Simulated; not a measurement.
**WSi₂ films: biaxial stress and wafer bow**

Plane-wave DFT, r2SCAN, scalar-relativistic PAW potentials, cutoff 500 eV, no spin-orbit coupling; no spin polarisation. WSi₂ in space group I4/mmm, strained equally along a and b of the conventional cell, with c and the atoms relaxed within the symmetry (a film with c along the normal). Stress is the in-plane mean, tension positive.

```csv
strain (%),stress (GPa),E − E(0) (meV/atom)
-4.5,-28.50,100.0
-3.0,-18.01,43.0
-1.5,-8.52,10.4
+0.0,-0.01,0.0
+1.5,?,9.7
+3.0,14.10,37.5
+4.5,19.78,81.3
```

Task: Fit the stress, get the biaxial modulus and predict the missing row.

Result: A parabola through the given rows is σ = -0.01 + 5.360 ε -0.2150 ε² GPa (ε in %), so M = dσ/dε = 536 GPa at zero. It predicts 7.55 GPa at +1.5 %; the run gave 7.52 GPa. The miss is 0.03 GPa, so the fit holds. The negative square term means that the film is stiffer in compression than in tension. The energies check it: E/V = Mε² at small strain, and a cubic fit with V = 13.41 Å³/atom gives M = 535 GPa, in agreement.

Task: How much does a 100 nm film at -0.3 % strain bow a 300 mm Si(001) wafer 775 μm thick?

Result: The fit, without its small constant, gives σ = -1.63 GPa. Stoney's formula, κ = 6σt_f/(M_s t_s²) with M_s = 180.5 GPa for Si(001) (literature), gives |κ| = 9.02×10⁻³ m⁻¹ and a bow κr²/2 = 101.5 μm at r = 150 mm, with the film side convex (compression pushes the centre up). This assumes a single-crystal or fully textured, unrelaxed film at 0 K.

The cell has no gap in any row, so the stresses hang on mesh and smearing.

Cost: about 6.8 core-minutes for the runs cited, on Intel Xeon 6975P-C (Granite Rapids) (shared hosts).

The in-plane stiffness of 536 GPa fits a silicide held together by directional W d-Si p bonds on top of metallic W-W interaction. Stress rises more slowly with each step from compression to tension, and the energy cost is correspondingly lopsided, 100.0 against 81.3 meV/atom at the two extremes. This is ordinary bond anharmonicity: shortened bonds meet steep overlap repulsion, while stretched ones lose orbital overlap and restoring force. Free relaxation along c relieves part of the load but doesn't remove the asymmetry. Stress is still climbing at the largest tension, so the ideal strength within this symmetry lies beyond the range covered; distortions that break the symmetry could intervene earlier.

At the small strain used for the wafer, the curvature hardly matters, and the bow is essentially proportional to the assumed mismatch. Its sign is therefore an input, not a prediction: tetragonal WSi₂ expands more on heating than silicon, so a film that is stress-free at the annealing temperature would cool into tension and bow the wafer the other way.
